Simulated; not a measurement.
Method: DFT PBE, scalar-relativistic, plane waves, PAW. All cells share a 420 eV cutoff and Γ-centred k meshes spaced at most about 0.3 Å⁻¹ (about 0.25 or finer for metals, 2π included). Spin is collinear in cells that carry moments; the others ran without spin or lost their moments.

Temperature and zero-point effects are left out.

Task: Order these relaxed structures of NiCl2 by energy, lowest first, with the energy over the lowest of them.
A.
(parallel moments up to 1.5 μB)
```
Ni Cl
1.0
     1.74702    1.00864    6.63561
    -1.74702    1.00864    6.63561
     0.00000   -2.01728    6.63561
Ni Cl
1 2
Direct
  0.00000 0.00000 0.00000
  0.26773 0.26773 0.26773
  0.73227 0.73227 0.73227
```

B.
(parallel moments up to 1.4 μB)
```
Ni Cl
1.0
     0.00000    3.05474    3.05474
     3.05474    0.00000    3.05474
     3.05474    3.05474    0.00000
Ni Cl
1 2
Direct
  0.50000 0.50000 0.50000
  0.25000 0.25000 0.25000
  0.75000 0.75000 0.75000
```

C.
(no moments)
```
Ni Cl
1.0
     6.87186    0.00000    0.00000
    -3.43593    5.95121    0.00000
     0.00000    0.00000    7.44998
Ni Cl
3 6
Direct
  0.50000 0.00000 0.00000
  0.50000 0.50000 0.33333
  0.00000 0.50000 0.66667
  0.20723 0.41446 0.50000
  0.79277 0.20723 0.83333
  0.58554 0.79277 0.16667
  0.79277 0.58554 0.50000
  0.20723 0.79277 0.83333
  0.41446 0.20723 0.16667
```

Result: A (0 meV/atom), C (250 meV/atom), B (593 meV/atom). Forms: A cadmium chloride type, R-3m; C P6_222; B fluorite type, Fm-3m. Counting Cl atoms around Ni (those within 1.25 times the shortest such distance or 1.15 times the sum of covalent radii): A has Ni 6; C has Ni 4; B has Ni 8. Origin: A, reached from a Materials Project cell, among other starts; B and C, invented.

Weakly bound directions are ill-defined at this level, which has no dispersion term (R-3m), and this can change margins and order among such cells. In such compounds of Ni a zero gap at this level may well be an artefact, since no Hubbard U is applied. A magnetic state wasn't ruled out in cells without spin, among them P6_222. Another magnetic order may lie lower. Cells relaxed within their symmetry can be saddle points. Some types were kept out of the candidates beforehand, so the set may lack a known form.
